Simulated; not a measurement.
Is this GdAlO3 structure stable?

It was relaxed at this level from a Materials Project cell.

The calculation used DFT PBE, scalar-relativistic, plane waves, PAW. Plane waves to 420 eV, an 8×8×8 mesh through Γ for the 5-atom cell and 0.02 eV Gaussian smearing; collinear spin.

```cif
data_structure
_symmetry_space_group_name_H-M 'Pm-3m'
_symmetry_Int_Tables_number 221
_cell_length_a 3.7371
_cell_length_b 3.7371
_cell_length_c 3.7371
_cell_angle_alpha 90.000
_cell_angle_beta 90.000
_cell_angle_gamma 90.000
_cell_volume 52.19
loop_
_atom_site_label
_atom_site_type_symbol
_atom_site_symmetry_multiplicity
_atom_site_Wyckoff_symbol
_atom_site_fract_x
_atom_site_fract_y
_atom_site_fract_z
_atom_site_occupancy
Gd1 Gd 1 a 0.00000 0.00000 0.00000 1
Al1 Al 1 b 0.50000 0.50000 0.50000 1
O1 O 3 c 0.00000 0.50000 0.50000 1
```

Formation energies are uncorrected and refer to the elements' standard structures at the same level (O₂ as a molecule).

Problem. These tests were run: energy against the elements; phonons on a 2×2×2 q mesh. What do they show?

Solution.

```tsv
test	result
energy against the elements	−3.169 eV/atom
phonons on a 2×2×2 q mesh	imaginary modes down to 247i cm⁻¹
```

It fails one test: phonons on a 2×2×2 q mesh. So it isn't even a local minimum.

The 4f shell of Gd is treated without a Hubbard U, which places its levels poorly. The magnetic state reached may not be the lowest. The run for the phonons used an 8×8×8 k mesh. The cell carries site moments Gd 6.9 μB.

Wall times, where recorded: PBE single point (5 atoms), 3.1 s; PBE cell relaxation (5 atoms), 10 s; PBE phonon run, 6.4 min. They ran on one thread of AMD EPYC 9R45 (Zen 5). Launch command: `dft run input.yaml --threads 1 --pin off --max-ram 2560MiB --backend cpu --events-out ev --progress --plain --runs-dir out`. This isn't a like-for-like benchmark. The hosts were shared with other jobs. The program was a development build.
